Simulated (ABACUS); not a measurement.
# Pb in ABACUS: the effect of target pressure

Pb:

```
Pb
1.0
     0.00000    2.47502    2.47502
     2.47502    0.00000    2.47502
     2.47502    2.47502    0.00000
Pb
1
Direct
  0.00000 0.00000 0.00000
```

Alike in all runs:

```yaml
Program: ABACUS 3.10.1
Task: relaxation of cell and atoms
Functional: PBE
Potentials_or_basis: PseudoDojo NC SR 0.4.1 PBE standard
Cutoff: 857 eV
Density_cutoff: 3429 eV
Basis: plane waves
k_mesh: 6 × 6 × 6
Occupations: fermi-dirac, width 0.05 eV
Spin: no spin polarisation
```

Each run relaxes the cell or the atoms first.

```csv
target pressure,relaxed volume (Å³/atom)
0 GPa,32.72
5 GPa,29.48
10 GPa,?
30 GPa,23.03
```

Task: What does the run with target pressure 10 GPa give?

Result: Relaxed volume 27.45 Å³/atom.

Worked out: A straight line through the other rows of the relaxed volume, of slope -0.302 Å³/atom per GPa, gives 28.91 Å³/atom, against the run's 27.45.

Caveats: all runs use coarse meshes; the volume moved by over 15 % (some runs).

Cost: 4 timed runs behind this (PBE cell relaxation) took 7.6 to 71 s of wall time each, on 4 MPI ranks of Intel Xeon Platinum 8259CL (Skylake/Cascade Lake). The hosts were shared with other jobs, which can slow a run.
